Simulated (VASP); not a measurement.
BaP2Rh2:

```xyz
5
Lattice="-1.9750 1.9750 6.3954 1.9750 -1.9750 6.3954 1.9750 1.9750 -6.3954" Properties=species:S:1:pos:R:3 pbc="T T T"
Ba    0.0000    0.0000    0.0000
P     0.0000    0.0000    8.3260
P     0.0000    0.0000    4.4649
Rh    0.0000    1.9750    3.1977
Rh    1.9750    0.0000    3.1977
```

The cell is a database's computed one.

| Quantity | Value |
| --- | --- |
| Program | VASP 6.6.1 |
| Task | relaxation of cell and atoms |
| Functional | PBEsol |
| Potentials or basis | VASP PAW PBE potentials, release 64 (Ba_sv, P, Rh_pv) |
| Cutoff | 600 eV |
| k mesh | 12 × 12 × 12 |
| Occupations | gaussian, width 0.1 eV |
| Spin | no spin polarisation |

At the start: pressure -2.9 GPa; volume 19.96 Å³/atom.

Q: How do energy, volume and symmetry change on relaxing?

A: Over 11 steps the energy falls by 6.1 meV/atom and the volume is 19.30 Å³/atom (-3.3 %); space group I4/mmm (No. 139, to 0.05 Å).

Step by step:
```tsv
step	energy change (eV)	largest force (eV/Å)	pressure (GPa)	volume (Å³)
1	0.0000	0.0229	-2.86	99.79
2	0.0131	0.7291	4.07	94.74
3	-0.0209	0.3215	0.00	97.52
4	-0.0277	0.1582	0.00	97.05
5	-0.0300	0.0012	0.00	96.60
6	-0.0300	0.0085	0.01	96.58
7	-0.0304	0.0063	-0.02	96.56
8	-0.0305	0.0047	-0.05	96.55
9	-0.0305	0.0046	-0.05	96.55
10	-0.0305	0.0136	0.10	96.45
11	-0.0305	0.0015	0.00	96.52
```

Final structure:
```cif
data_structure
_symmetry_space_group_name_H-M 'P 1'
_symmetry_Int_Tables_number 1
_cell_length_a 6.8771
_cell_length_b 6.8771
_cell_length_c 6.8771
_cell_angle_alpha 146.920
_cell_angle_beta 146.920
_cell_angle_gamma 47.482
_cell_volume 96.52
loop_
_atom_site_label
_atom_site_type_symbol
_atom_site_fract_x
_atom_site_fract_y
_atom_site_fract_z
_atom_site_occupancy
Ba1 Ba 0.00000 0.00000 0.00000 1
P1 P 0.64865 0.64865 0.00000 1
P2 P 0.35135 0.35135 0.00000 1
Rh1 Rh 0.75000 0.25000 0.50000 1
Rh2 Rh 0.25000 0.75000 0.50000 1
```

Caveat: the PAW data sets were made with another functional, which shifts forces and pressure a little.

The PBEsol cell relaxation behind this (5 atoms in its input) needed 2.4 h of wall time on one MPI rank of Intel Xeon Platinum 8488C (Sapphire Rapids). Command: `mpirun -np 1 vasp_std > vasp.out`. The host was shared, so the time is rough.
